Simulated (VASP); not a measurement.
Crystal: SiRu.

```xyz
2
Lattice="2.9161 0.0000 0.0000 0.0000 2.9161 0.0000 0.0000 0.0000 2.9161" Properties=species:S:1:pos:R:3 pbc="T T T"
Si    1.4581    1.4581    1.4581
Ru    0.0000    0.0000    0.0000
```

The cell comes from a database or a generator and needn't be the stable form of this composition.

```yaml
Program: VASP 6.6.1
Task: relaxation of cell and atoms
Functional: LDA
Potentials_or_basis: VASP PAW LDA potentials, release 64 (Si, Ru_pv)
Cutoff: 600 eV
k_mesh: 14 × 14 × 14
Occupations: gaussian, width 0.1 eV
Spin: no spin polarisation
```

At the start: pressure -5.8 GPa; volume 12.40 Å³/atom.

Q: How do energy, volume and symmetry change on relaxing?

A: Over 3 steps the energy falls by 4.8 meV/atom and the volume is 12.14 Å³/atom (-2.1 %); space group Pm-3m (No. 221, to 0.05 Å).

Step by step:
| step | energy change (eV) | largest force (eV/Å) | pressure (GPa) | volume (Å³) |
| --- | --- | --- | --- | --- |
| 1 | 0.0000 | 0.0000 | -5.83 | 24.80 |
| 2 | 0.0359 | 0.0000 | 14.32 | 23.21 |
| 3 | -0.0097 | 0.0000 | -0.04 | 24.29 |

Final structure:
```
CELL_PARAMETERS angstrom
2.89589 0.00000 0.00000
0.00000 2.89589 0.00000
0.00000 0.00000 2.89589
ATOMIC_POSITIONS crystal
Si 0.50000 0.50000 0.50000
Ru 0.00000 0.00000 0.00000
```

Cost: the LDA cell relaxation behind this (2 atoms in its input) needed 22 s on one MPI rank of Intel Xeon 6975P-C (Granite Rapids). Command: `mpirun -np 1 vasp_std > vasp.out`. The host was shared with other jobs, which can slow a run.
